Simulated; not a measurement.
# Energy landscape near a ZnO structure

These are results of DFT PBEsol, scalar-relativistic, plane waves, PAW, not measurements.

Cutoff 420 eV; k points 9×9×6 on the computed 4-atom cell (Γ-centred); Gaussian smearing, width 0.02 eV; no spin polarisation.

Reference cell:

```yaml
crystal:
  lattice:
    - [3.24940, 0.00000, 0.00000]
    - [-1.62470, 2.81406, 0.00000]
    - [0.00000, 0.00000, 5.20380]
  atoms:
    - { symbol: Zn, position: [0.33333, 0.66667, 0.00000] }
    - { symbol: Zn, position: [0.66667, 0.33333, 0.50000] }
    - { symbol: O, position: [0.33333, 0.66667, 0.38210] }
    - { symbol: O, position: [0.66667, 0.33333, 0.88210] }
```

Each variant moves atoms of this cell by the vectors given, if any (Å), and then applies a symmetric strain (tensor components, Cartesian axes). The reference cell isn't relaxed at this level. Energies are per atom at zero smearing, counted from the lowest variant. Pressure is positive in compression.

1. strain (xx yy zz yz xz xy, %) -1.57 -1.63 -1.44 0.33 0.50 -0.20; moves: Zn1 (0.049, 0.031, 0.028); Zn2 (-0.026, -0.018, -0.013); O3 (-0.027, -0.032, 0.051); O4 (0.004, 0.020, -0.066)
2. strain (xx yy zz yz xz xy, %) -4.68 -4.68 1.32 0.00 0.00 0.00; moves: Zn1 (0.000, 0.000, 0.100); Zn2 (0.000, 0.000, 0.100); O3 (0.000, 0.000, -0.100); O4 (0.000, 0.000, -0.100)
3. no strain; moves: O3 (0.000, 0.000, 0.150)
4. strain (xx yy zz yz xz xy, %) 4.83 4.83 -4.17 0.00 0.00 0.00; moves: Zn1 (0.000, 0.000, 0.030); Zn2 (0.000, 0.000, 0.030); O3 (0.000, 0.000, -0.030); O4 (0.000, 0.000, -0.030)
5. strain (xx yy zz yz xz xy, %) 1.79 1.79 -1.21 0.00 0.00 0.00; moves: Zn1 (0.000, 0.000, 0.060); Zn2 (0.000, 0.000, 0.060); O3 (0.000, 0.000, -0.060); O4 (0.000, 0.000, -0.060)

```
result  ΔE (meV/atom) P (GPa) largest force (eV/Å) gap on mesh (eV)
     A           65.9    -4.51                  1.38              0.62
     B            1.6    -0.68                  1.20              0.65
     C           45.9    12.59                  1.45              0.87
     D            0.0     6.04                  1.07              0.73
     E           28.8    -1.91                  1.38              0.69
```

Question: Which variant gave which result?

Answer: A is 4, B is 3, C is 2, D is 1, E is 5. The pressure falls as the cell grows: from the smallest volume to the largest the variants are 2, 1, 3, 5, 4.

An odd mesh misses points on the zone edge, so a gap read on it can be too wide.

Cost: 5 timed runs behind this (PBEsol single point; inputs of 4 atoms) took 10 to 51 s of wall time each (median 11 s), on one thread (processor not recorded). The program was a development build.
